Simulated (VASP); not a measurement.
# MnPd in VASP: convergence with ENCUT

The system is MnPd.

```
Pd Mn
1.0
     2.87700    0.00000    0.00000
     0.00000    2.87700    0.00000
     0.00000    0.00000    3.58500
Pd Mn
1 1
Direct
  0.50507 0.51120 0.49824
  0.99862 0.99823 0.00061
```

The cell isn't the ideal one: atoms moved at random, drawn with an rms of 0.02 Å.

- Program: VASP 6.6.1
- Task: single point
- Functional: PBE
- Potentials or basis: VASP PAW PBE potentials, release 64 (Pd, Mn_pv)
- Cutoff: 200 eV
- k mesh: 7 × 7 × 6
- Occupations: methfessel-paxton, width 0.1 eV
- Spin: collinear spin, ferromagnetic start
- Starting moments: [0.0, 4.0] μB

These are the settings of the first run; the series varies ENCUT, with any setting tied to it.

Hardware: 1 thread of Intel(R) Xeon(R) Platinum 8559C (Emerald Rapids) (shared host).

| ENCUT | energy less the tightest run, at zero smearing (meV/atom) | largest force (eV/Å) | largest site moment (μB) | SCF cycles | CPU time (s) | peak memory (GiB) |
| --- | --- | --- | --- | --- | --- | --- |
| 200 eV | 610.96 | 0.137 | 3.97 | 15 | 52 | 0.14 |
| 250 eV | 37.76 | 0.171 | 3.92 | 15 | 32 | 0.15 |
| 300 eV | -6.21 | 0.174 | 3.91 | 15 | 35 | 0.17 |
| 350 eV | -1.82 | 0.174 | 3.91 | 15 | 81 | 0.19 |
| 400 eV | 0.51 | 0.175 | 3.91 | 15 | 67 | 0.21 |
| 450 eV | 0.49 | 0.176 | 3.91 | 15 | 79 | 0.23 |
| 500 eV | 0.09 | 0.175 | 3.91 | 15 | 130 | 0.26 |
| 600 eV | 0.10 | 0.175 | 3.91 | 15 | 150 | 0.29 |
| 800 eV | 0.00 | 0.175 | 3.91 | 15 | 310 | 0.4 |

Against the tightest run, the energy stays within 1 meV/atom from 400 eV on; the largest force stays within 0.005 eV/Å from 250 eV on; the largest site moment stays within 0.02 μB from 250 eV on. The tightest run that finished is the yardstick and may itself not be fully converged.
